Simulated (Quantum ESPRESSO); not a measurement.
# ZrO2 (P-1) in Quantum ESPRESSO: reference runs

How does ZrO2 come out in PBE? The cell is run as given and disturbed.

Program: Quantum ESPRESSO 7.5. These are calculated values, not measurements. Logs are shortened: lines on timing, memory, paths and dates and some standing lists are left out, and cuts for length are marked.

## Step 1: The structure

The typed cell holds 9 atoms: a = 5.421 Å, b = 5.426 Å, c = 5.743 Å, α = 107.33°, β = 107.32°, γ = 110.93°.

The cell comes from a database or a generator and needn't be the stable form of this composition.

## Step 2: Single point, PBE

The input, pw.in:

```
&CONTROL
  calculation = 'scf'
  prefix = 'pwscf'
  outdir = './tmp'
  pseudo_dir = './pseudo'
  tprnfor = .true.
  tstress = .true.
  disk_io = 'nowf'
/
&SYSTEM
  ibrav = 0
  nat = 9
  ntyp = 2
  ecutwfc = 55
  ecutrho = 440
  nbnd = 48
  occupations = 'smearing'
  smearing = 'fd'
  degauss = 0.00367493
/
&ELECTRONS
  conv_thr = 1.8d-09
  electron_maxstep = 120
  mixing_beta = 0.5
/
ATOMIC_SPECIES
Zr    91.2240 Zr_pbe_v1.uspp.F.UPF
O     15.9990 O.pbe-n-kjpaw_psl.0.1.UPF
CELL_PARAMETERS angstrom
   5.4206002078    0.0000000000    0.0000000000
  -1.9380668938    5.0684057274    0.0000000000
  -1.7099167322   -2.4858155556    4.8865885436
ATOMIC_POSITIONS crystal
Zr     0.5000000000    0.0000000000    0.0000000000
Zr     0.6825390900    0.8171148100    0.4996640800
Zr     0.3174609100    0.1828851900    0.5003359200
O      0.3264416600    0.8266123100    0.2304471500
O      0.8739744400    0.0316541100    0.2855448000
O      0.4645998700    0.6253270700    0.7121068200
O      0.1260255600    0.9683458900    0.7144552000
O      0.5354001300    0.3746729300    0.2878931800
O      0.6735583400    0.1733876900    0.7695528500
K_POINTS automatic
6 6 6 0 0 0
```

Potentials or basis: SSSP 1.3 efficiency PBE.

Run with:

```console
> OMP_NUM_THREADS=1 mpirun -n 2 pw.x -nk 2 -in pw.in > pw.out
```

pw.out:

```text
This program is part of the open-source Quantum ESPRESSO suite
     for quantum simulation of materials; please cite
         "P. Giannozzi et al., J. Phys.:Condens. Matter 21 395502 (2009);
         "P. Giannozzi et al., J. Phys.:Condens. Matter 29 465901 (2017);
         "P. Giannozzi et al., J. Chem. Phys. 152 154105 (2020);
     in publications or presentations arising from this work. More details at

     file O.pbe-n-kjpaw_psl.0.1.UPF: wavefunction(s)  2P renormalized
     Message from routine setup:
     using ibrav=0 with symmetry is DISCOURAGED, use correct ibrav instead

     K-points division:     npool     =       2
     Subspace diagonalization in iterative solution of the eigenvalue problem:
     a serial algorithm will be used

     G-vector sticks info
     --------------------
     sticks:   dense  smooth     PW     G-vecs:    dense   smooth      PW
     Sum        3437    1723    541               141255    49957    8737

     Using Slab Decomposition

     bravais-lattice index     =            0
     lattice parameter (alat)  =      10.2434  a.u.
     unit-cell volume          =     905.9852 (a.u.)^3
     number of atoms/cell      =            9
     number of atomic types    =            2
     number of electrons       =        72.00
     number of Kohn-Sham states=           48
     kinetic-energy cutoff     =      55.0000  Ry
     charge density cutoff     =     440.0000  Ry
     scf convergence threshold =      1.8E-09
     mixing beta               =       0.5000
     number of iterations used =            8  plain     mixing
     Exchange-correlation= SLA  PW   PBX  PBC
                           (   1   4   3   4   0   0   0)

     celldm(1)=  10.243450  celldm(2)=   0.000000  celldm(3)=   0.000000
     celldm(4)=   0.000000  celldm(5)=   0.000000  celldm(6)=   0.000000

     crystal axes: (cart. coord. in units of alat)
               a(1) = (   1.000000   0.000000   0.000000 )
               a(2) = (  -0.357537   0.935027   0.000000 )
               a(3) = (  -0.315448  -0.458587   0.901485 )

     reciprocal axes: (cart. coord. in units 2 pi/alat)
               b(1) = (  1.000000  0.382382  0.544439 )
               b(2) = ( -0.000000  1.069488  0.544050 )
               b(3) = (  0.000000 -0.000000  1.109281 )

     PseudoPot. # 1 for Zr read from file:
     Zr_pbe_v1.uspp.F.UPF
     Pseudo is Ultrasoft + core correction, Zval = 12.0
     Generated by new atomic code, or converted to UPF format
     Using radial grid of  887 points,  6 beta functions with:
                l(1) =   0
                l(2) =   0
                l(3) =   1
                l(4) =   1
                l(5) =   2
                l(6) =   2
     Q(r) pseudized with  6 coefficients,  rinner =    1.200   1.200   1.200
                                                       1.200   1.200

     PseudoPot. # 2 for O  read from file:
     O.pbe-n-kjpaw_psl.0.1.UPF
     Pseudo is Projector augmented-wave + core cor, Zval =  6.0
     Generated using "atomic" code by A. Dal Corso  v.5.0.99 svn rev. 10869
     Shape of augmentation charge: BESSEL
     Using radial grid of 1095 points,  4 beta functions with:
                l(1) =   0
                l(2) =   0
                l(3) =   1
                l(4) =   1
     Q(r) pseudized with 0 coefficients

     atomic species   valence    mass     pseudopotential
     Zr               12.00    91.22400     Zr( 1.00)
     O                 6.00    15.99900     O ( 1.00)

      2 Sym. Ops., with inversion, found

   Cartesian axes

     site n.     atom                  positions (alat units)
         1        Zr     tau(   1) = (   0.5000000   0.0000000   0.0000000  )
         2        Zr     tau(   2) = (   0.2327721   0.5348848   0.4504396  )
         3        Zr     tau(   3) = (   0.0942427  -0.0584449   0.4510452  )
         4        O      tau(   4) = (  -0.0417972   0.6672245   0.2077446  )
         5        O      tau(   5) = (   0.7725824  -0.1013496   0.2574143  )
         6        O      tau(   6) = (   0.0163895   0.2581347   0.6419535  )
         7        O      tau(   7) = (  -0.4455676   0.5777895   0.6440705  )
         8        O      tau(   8) = (   0.3106253   0.2183052   0.2595313  )
         9        O      tau(   9) = (   0.3688120  -0.1907846   0.6937402  )

     number of k points=   112  Fermi-Dirac smearing, width (Ry)=  0.0037

     Number of k-points >= 100: set verbosity='high' to print them.

     Dense  grid:   141255 G-vectors     FFT dimensions: (  72,  72,  75)

     Smooth grid:    49957 G-vectors     FFT dimensions: (  50,  50,  54)

     Check: negative core charge=   -0.000001

     Initial potential from superposition of free atoms

     starting charge      71.9935, renormalised to      72.0000

     negative rho (up, down):  1.826E-01 0.000E+00
     Starting wfcs are   63 randomized atomic wfcs
     Checking if some PAW data can be deallocated...

     Self-consistent Calculation

     iteration #  1     ecut=    55.00 Ry     beta= 0.50
     Davidson diagonalization with overlap
     ethr =  1.00E-02,  avg # of iterations =  2.0

     negative rho (up, down):  1.888E-01 0.000E+00

     total energy              =    -547.44450546 Ry
     estimated scf accuracy    <       3.52105814 Ry

     iteration #  2     ecut=    55.00 Ry     beta= 0.50
     Davidson diagonalization with overlap
     ethr =  4.89E-03,  avg # of iterations =  3.2

     negative rho (up, down):  1.907E-01 0.000E+00

     total energy              =    -548.45037172 Ry
     estimated scf accuracy    <       1.88712913 Ry

     iteration #  3     ecut=    55.00 Ry     beta= 0.50
     Davidson diagonalization with overlap
     ethr =  2.62E-03,  avg # of iterations =  2.0

     negative rho (up, down):  1.934E-01 0.000E+00

     total energy              =    -548.80264385 Ry
     estimated scf accuracy    <       0.03514525 Ry

     iteration #  4     ecut=    55.00 Ry     beta= 0.50
     Davidson diagonalization with overlap
     ethr =  4.88E-05,  avg # of iterations =  5.5

     negative rho (up, down):  1.954E-01 0.000E+00

     total energy              =    -548.81314526 Ry
     estimated scf accuracy    <       0.01616996 Ry

     iteration #  5     ecut=    55.00 Ry     beta= 0.50
     Davidson diagonalization with overlap
     ethr =  2.25E-05,  avg # of iterations =  3.2

     negative rho (up, down):  1.958E-01 0.000E+00

     total energy              =    -548.81560565 Ry
     estimated scf accuracy    <       0.00068847 Ry

     iteration #  6     ecut=    55.00 Ry     beta= 0.50
     Davidson diagonalization with overlap
     ethr =  9.56E-07,  avg # of iterations =  7.4

     negative rho (up, down):  1.958E-01 0.000E+00

     total energy              =    -548.81575613 Ry
     estimated scf accuracy    <       0.00017901 Ry

     iteration #  7     ecut=    55.00 Ry     beta= 0.50
     Davidson diagonalization with overlap
     ethr =  2.49E-07,  avg # of iterations =  2.0

     negative rho (up, down):  1.959E-01 0.000E+00

     total energy              =    -548.81578157 Ry
     estimated scf accuracy    <       0.00002685 Ry

     iteration #  8     ecut=    55.00 Ry     beta= 0.50
     Davidson diagonalization with overlap
     ethr =  3.73E-08,  avg # of iterations =  3.1

     negative rho (up, down):  1.959E-01 0.000E+00

     total energy              =    -548.81578785 Ry
     estimated scf accuracy    <       0.00001691 Ry

     iteration #  9     ecut=    55.00 Ry     beta= 0.50
     Davidson diagonalization with overlap
     ethr =  2.35E-08,  avg # of iterations =  2.0

     negative rho (up, down):  1.959E-01 0.000E+00

     total energy              =    -548.81579046 Ry
     estimated scf accuracy    <       0.00000043 Ry

     iteration # 10     ecut=    55.00 Ry     beta= 0.50
     Davidson diagonalization with overlap
     ethr =  5.92E-10,  avg # of iterations =  4.0

     negative rho (up, down):  1.959E-01 0.000E+00

     total energy              =    -548.81579075 Ry
     estimated scf accuracy    <       0.00000032 Ry

     iteration # 11     ecut=    55.00 Ry     beta= 0.50
     Davidson diagonalization with overlap
     ethr =  4.51E-10,  avg # of iterations =  1.0

     negative rho (up, down):  1.959E-01 0.000E+00

     total energy              =    -548.81579071 Ry
     estimated scf accuracy    <       0.00000016 Ry

     iteration # 12     ecut=    55.00 Ry     beta= 0.50
     Davidson diagonalization with overlap
     ethr =  2.24E-10,  avg # of iterations =  2.0

     negative rho (up, down):  1.959E-01 0.000E+00

     total energy              =    -548.81579072 Ry
     estimated scf accuracy    <       0.00000001 Ry

     iteration # 13     ecut=    55.00 Ry     beta= 0.50
     Davidson diagonalization with overlap
     ethr =  1.66E-11,  avg # of iterations =  3.0

     negative rho (up, down):  1.959E-01 0.000E+00

     End of self-consistent calculation

     Number of k-points >= 100: set verbosity='high' to print the bands.

     the Fermi energy is     8.6141 ev

!    total energy              =    -548.81579073 Ry
     estimated scf accuracy    <          1.3E-09 Ry
     smearing contrib. (-TS)   =       0.00000000 Ry
     internal energy E=F+TS    =    -548.81579073 Ry

     The total energy is F=E-TS. E is the sum of the following terms:
     one-electron contribution =    -214.87171302 Ry
     hartree contribution      =     140.84924708 Ry
     xc contribution           =     -98.36121755 Ry
     ewald contribution        =    -319.35224353 Ry
     one-center paw contrib.   =     -57.07986370 Ry

     convergence has been achieved in  13 iterations

     negative rho (up, down):  1.959E-01 0.000E+00

     Forces acting on atoms (cartesian axes, Ry/au):

     atom    1 type  1   force =     0.00000000    0.00000000    0.00000000
     atom    2 type  1   force =    -0.00112332    0.00037804    0.00002320
     atom    3 type  1   force =     0.00112332   -0.00037804   -0.00002320
     atom    4 type  2   force =    -0.00240527   -0.00342474   -0.00338206
     atom    5 type  2   force =     0.00141824    0.00139109   -0.00088336
     atom    6 type  2   force =    -0.00031286   -0.00182025    0.00112709
     atom    7 type  2   force =    -0.00141824   -0.00139109    0.00088336
     atom    8 type  2   force =     0.00031286    0.00182025   -0.00112709
     atom    9 type  2   force =     0.00240527    0.00342474    0.00338206

     Total force =     0.008918     Total SCF correction =     0.000035

     Computing stress (Cartesian axis) and pressure

     negative rho (up, down):  1.959E-01 0.000E+00
          total   stress  (Ry/bohr**3)                   (kbar)     P=       19.53
   0.00013257   0.00000454   0.00000359           19.50        0.67        0.53
   0.00000454   0.00013264   0.00000283            0.67       19.51        0.42
   0.00000359   0.00000283   0.00013316            0.53        0.42       19.59

=------------------------------------------------------------------------------=
   JOB DONE.
=------------------------------------------------------------------------------=
```

It took 3.5 min on 2 MPI ranks of AMD EPYC 9R45 (Zen 5), shared host; peak memory 1.2 GiB.

Results:

| Property | Result |
| --- | --- |
| Free energy | -7467.0192 eV |
| Pressure | 2.0 GPa |
| Largest force | 0.138 eV/Å |
| Band gap on the k mesh | 4.07 eV, indirect (least direct gap 4.45 eV) |

Forces on the atoms (eV/Å):
```
Zr   0.000  0.000  0.000
Zr  -0.029  0.010  0.001
Zr   0.029 -0.010 -0.001
O   -0.062 -0.088 -0.087
O    0.036  0.036 -0.023
O   -0.008 -0.047  0.029
O   -0.036 -0.036  0.023
O    0.008  0.047 -0.029
O    0.062  0.088  0.087
```

Levels at points of the mesh, in eV from the valence-band top:
| k point | band 34 | band 35 | band 36 | band 37 | band 38 | band 39 |
| --- | --- | --- | --- | --- | --- | --- |
| (0.00, 0.00, 0.00) | -0.40 | -0.07 | 0.00 | 4.51 | 4.94 | 5.17 |
| (0.00, 0.00, -0.50) | -0.70 | -0.36 | -0.15 | 4.65 | 4.95 | 5.25 |
| (0.00, -0.50, 0.00) | -0.55 | -0.41 | -0.38 | 4.63 | 4.77 | 5.09 |
| (0.00, -0.50, -0.50) | -0.47 | -0.39 | -0.12 | 4.45 | 4.80 | 4.93 |
| (-0.50, 0.00, 0.00) | -0.55 | -0.42 | -0.38 | 4.64 | 4.78 | 5.09 |
| (-0.50, 0.00, -0.50) | -0.47 | -0.39 | -0.12 | 4.46 | 4.78 | 4.96 |
| (-0.50, -0.50, 0.00) | -0.49 | -0.41 | -0.38 | 4.07 | 4.86 | 4.96 |
| (-0.50, -0.50, -0.50) | -0.59 | -0.45 | -0.41 | 4.49 | 4.69 | 5.28 |

A k mesh can miss the band edges. As with any semilocal functional, this PBE gap is likely too small.

## Step 3: Single point, PBE (atoms moved at random, drawn with an rms of 0.05 Å)

The input, pw.in:

```
&CONTROL
  calculation = 'scf'
  prefix = 'pwscf'
  outdir = './tmp'
  pseudo_dir = './pseudo'
  tprnfor = .true.
  tstress = .true.
  disk_io = 'nowf'
/
&SYSTEM
  ibrav = 0
  nat = 9
  ntyp = 2
  ecutwfc = 55
  ecutrho = 440
  nbnd = 48
  occupations = 'smearing'
  smearing = 'fd'
  degauss = 0.00367493
/
&ELECTRONS
  conv_thr = 1.8d-09
  electron_maxstep = 120
  mixing_beta = 0.5
/
ATOMIC_SPECIES
Zr    91.2240 Zr_pbe_v1.uspp.F.UPF
O     15.9990 O.pbe-n-kjpaw_psl.0.1.UPF
CELL_PARAMETERS angstrom
   5.4206002078    0.0000000000    0.0000000000
  -1.9380668938    5.0684057274    0.0000000000
  -1.7099167322   -2.4858155556    4.8865885436
ATOMIC_POSITIONS crystal
Zr     0.5000010000    0.0039430000    0.0054380000
Zr     0.6771490000    0.8073610000    0.4926660000
Zr     0.3236750000    0.1835600000    0.5028380000
O      0.3323100000    0.8307870000    0.2291100000
O      0.8697260000    0.0334560000    0.2909400000
O      0.4639000000    0.6249900000    0.7170660000
O      0.1446600000    0.9763490000    0.7228340000
O      0.5399570000    0.3755730000    0.2917950000
O      0.6686990000    0.1676310000    0.7620990000
K_POINTS automatic
6 6 6 0 0 0
```

Potentials or basis: SSSP 1.3 efficiency PBE.

Run with:

```console
> OMP_NUM_THREADS=1 mpirun -n 2 pw.x -nk 2 -in pw.in > pw.out
```

pw.out:

```text
This program is part of the open-source Quantum ESPRESSO suite
     for quantum simulation of materials; please cite
         "P. Giannozzi et al., J. Phys.:Condens. Matter 21 395502 (2009);
         "P. Giannozzi et al., J. Phys.:Condens. Matter 29 465901 (2017);
         "P. Giannozzi et al., J. Chem. Phys. 152 154105 (2020);
     in publications or presentations arising from this work. More details at

     file O.pbe-n-kjpaw_psl.0.1.UPF: wavefunction(s)  2P renormalized

     K-points division:     npool     =       2
     Subspace diagonalization in iterative solution of the eigenvalue problem:
     a serial algorithm will be used

     G-vector sticks info
     --------------------
     sticks:   dense  smooth     PW     G-vecs:    dense   smooth      PW
     Sum        3437    1723    541               141255    49957    8737

     Using Slab Decomposition

     bravais-lattice index     =            0
     lattice parameter (alat)  =      10.2434  a.u.
     unit-cell volume          =     905.9852 (a.u.)^3
     number of atoms/cell      =            9
     number of atomic types    =            2
[... 217 lines left out ...]
     xc contribution           =     -98.41341864 Ry
     ewald contribution        =    -317.53843730 Ry
     one-center paw contrib.   =     -57.07842708 Ry

     convergence has been achieved in  13 iterations

     negative rho (up, down):  1.959E-01 0.000E+00

     Forces acting on atoms (cartesian axes, Ry/au):

     atom    1 type  1   force =     0.03330915    0.00141772   -0.02728990
     atom    2 type  1   force =     0.01106599    0.03691568    0.03841162
     atom    3 type  1   force =    -0.02791687   -0.00375809    0.01446096
     atom    4 type  2   force =    -0.01891526   -0.03097151   -0.00176884
     atom    5 type  2   force =     0.02983144   -0.00242062    0.00991724
     atom    6 type  2   force =     0.01143387   -0.00271176   -0.01181830
     atom    7 type  2   force =    -0.05709899   -0.00758282   -0.03144286
     atom    8 type  2   force =    -0.00197329    0.00430684   -0.00198510
     atom    9 type  2   force =     0.02026395    0.00480457    0.01151519

     Total force =     0.115372     Total SCF correction =     0.000023

     Computing stress (Cartesian axis) and pressure

     negative rho (up, down):  1.959E-01 0.000E+00
          total   stress  (Ry/bohr**3)                   (kbar)     P=       34.42
   0.00019186   0.00000240  -0.00006068           28.22        0.35       -8.93
   0.00000240   0.00028858   0.00002021            0.35       42.45        2.97
  -0.00006068   0.00002021   0.00022154           -8.93        2.97       32.59

=------------------------------------------------------------------------------=
   JOB DONE.
=------------------------------------------------------------------------------=
```

Wall time 3.1 min (2 MPI ranks of AMD EPYC 9R45 (Zen 5), shared host); peak memory 1.2 GiB.

Results:

| Quantity | Value |
| --- | --- |
| Free energy | -7466.8471 eV |
| Pressure | 3.4 GPa |
| Largest force | 1.687 eV/Å |
| Band gap on the k mesh | 4.11 eV, indirect (least direct gap 4.47 eV) |

Forces on the atoms (eV/Å):
```
Zr   0.856  0.036 -0.702
Zr   0.285  0.949  0.988
Zr  -0.718 -0.097  0.372
O   -0.486 -0.796 -0.045
O    0.767 -0.062  0.255
O    0.294 -0.070 -0.304
O   -1.468 -0.195 -0.808
O   -0.051  0.111 -0.051
O    0.521  0.124  0.296
```

Stress tensor (GPa, compression positive):
```
 2.82  0.04 -0.89
 0.04  4.25  0.30
-0.89  0.30  3.26
```

Levels at points of the mesh, in eV from the valence-band top:
```
              k point  band 33  band 34  band 35  band 36  band 37  band 38  band 39  band 40
   (0.00, 0.00, 0.00)    -0.52    -0.39    -0.08     0.00     4.52     4.89     5.17     5.23
  (0.00, 0.00, -0.50)    -0.83    -0.68    -0.39    -0.12     4.64     4.94     5.25     5.33
  (0.00, -0.50, 0.00)    -0.84    -0.56    -0.36    -0.29     4.59     4.68     5.13     5.34
 (0.00, -0.50, -0.50)    -0.56    -0.51    -0.38    -0.08     4.38     4.80     4.88     5.34
  (-0.50, 0.00, 0.00)    -0.81    -0.60    -0.48    -0.39     4.70     4.77     5.13     5.18
 (-0.50, 0.00, -0.50)    -0.58    -0.51    -0.34    -0.15     4.48     4.83     4.93     5.32
 (-0.50, -0.50, 0.00)    -0.87    -0.55    -0.40    -0.36     4.11     4.87     4.96     5.42
(-0.50, -0.50, -0.50)    -0.73    -0.54    -0.45    -0.42     4.43     4.71     5.36     5.50
```

A k mesh can miss the band edges.
